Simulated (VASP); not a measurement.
Something may be wrong with this VASP 6.6.1 calculation of BeSe.

The input INCAR:

```
SYSTEM = BeSe
  ALGO = Normal
  BPARAM = 10.0
  CPARAM = 0.0093
  DQ = 0.001
  EDIFF = 1E-8
  ENCUT = 520
  GGA = PE
  ICHIBARE = 1
  ISIF = 2
  ISMEAR = 1
  IVDW_NL = 2
  LASPH = .True.
  LCHARG = .False.
  LCHIMAG = .True.
  LNMR_SYM_RED = .True.
  LREAL = .False.
  LUSE_VDW = .True.
  LWAVE = .False.
  NELM = 68
  PREC = Accurate
  SIGMA = 3.0
```

The input KPOINTS:

```
k-points
0
Gamma
  9 9 9
  0 0 0
```

POSCAR

```
BeSe
1.0
   -0.0433510000      2.5111750000      2.5375390000
    2.5472160000     -0.0542490000      2.5484380000
    2.4960450000      2.4709030000     -0.0030790000
Se Be
1 1
Direct
    0.7500000000      0.7500000000      0.7500000000
    0.0000000000      0.0000000000      0.0000000000
```

Potentials or basis: VASP PAW PBE potentials, release 64 (Se, Be).

Launch:

```bash
$ cat potpaw_PBE.64/Se/POTCAR potpaw_PBE.64/Be/POTCAR > POTCAR
$ mpirun -np 1 vasp_std > vasp.out
```

OUTCAR:

```text
SYSTEM = BeSe
   BPARAM = 10.0
   EDIFF = 1E-8
   ENCUT = 520
   GGA = PE
   ISIF = 2
   ISMEAR = 1
   IVDW_NL = 2
   LASPH = .True.
   LREAL = .False.
   NELM = 68
   PREC = Accurate

 ion  position               nearest neighbor table
   1  0.750  0.750  0.750-   2 2.17   2 2.17   2 2.22   2 2.23
   2  0.000  0.000  0.000-   1 2.17   1 2.17   1 2.22   1 2.23

  LATTYP: Found a triclinic cell.
 ALAT       =     3.5702917761
 B/A-ratio  =     1.0061749626
[... 462 lines left out ...]

  FORCE on cell =-STRESS in cart. coord.  units (eV):
  Direction    XX          YY          ZZ          XY          YZ          ZX
  --------------------------------------------------------------------------------------
  -------------------------------------------------------------------------------------
  Total        0.4151184      0.5721223      0.3829811      0.7155390      0.1007244     -0.0490105
  in kB       20.4135518     28.1342585     18.8331920     35.1868083      4.9531478     -2.4101031
  external PRESSURE =      22.4603341 kB  Pullay stress =       0.0000000 kB

 VOLUME and BASIS-vectors are now :
 -----------------------------------------------------------------------------
  energy-cutoff  :      520.00
  volume of cell :       32.58
      direct lattice vectors                 reciprocal lattice vectors
    -0.043351000  2.511175000  2.537539000    -0.193265456  0.195477874  0.197333952
     2.547216000 -0.054249000  2.548438000     0.192681329 -0.194398080  0.195670107
     2.496045000  2.470903000 -0.003079000     0.200645736  0.201778438 -0.196254235

 POSITION                                       TOTAL-FORCE (eV/Angst)
 -----------------------------------------------------------------------------------
      3.74993      3.69587      3.81217        -0.030740      0.011782     -0.236864
      0.00000      0.00000      0.00000         0.030740     -0.011782      0.236864
 -----------------------------------------------------------------------------------
    total drift:                               -0.000024      0.000021      0.000054

  FREE ENERGIE OF THE ION-ELECTRON SYSTEM (eV)
  ---------------------------------------------------
  free  energy   TOTEN  =        -8.1828397222 eV

  energy  without entropy=       -9.5083980143  energy(sigma->0) =       -8.62469249
```

On the terminal:

```text
POSCAR found type information on POSCAR SeBe
 POSCAR found :  2 types and       2 ions
[... 48 lines left out ...]
Total rVV10 correction in eV:      0.1741997     9.5022564
BDIR= 1  IDIR= 2  IQ= -1
```

What happened, and what is wrong with the input?

The calculation hadn't finished when its time ran out. The input holds a flaw that was put in on purpose: smearing far too wide (ISMEAR = 1; SIGMA = 3).

Timing: the VASP run behind this (2 atoms in its input) was stopped at its time limit after 6 min of wall time on one MPI rank of AMD EPYC 9R45 (Zen 5). The host was shared, so the time is rough.
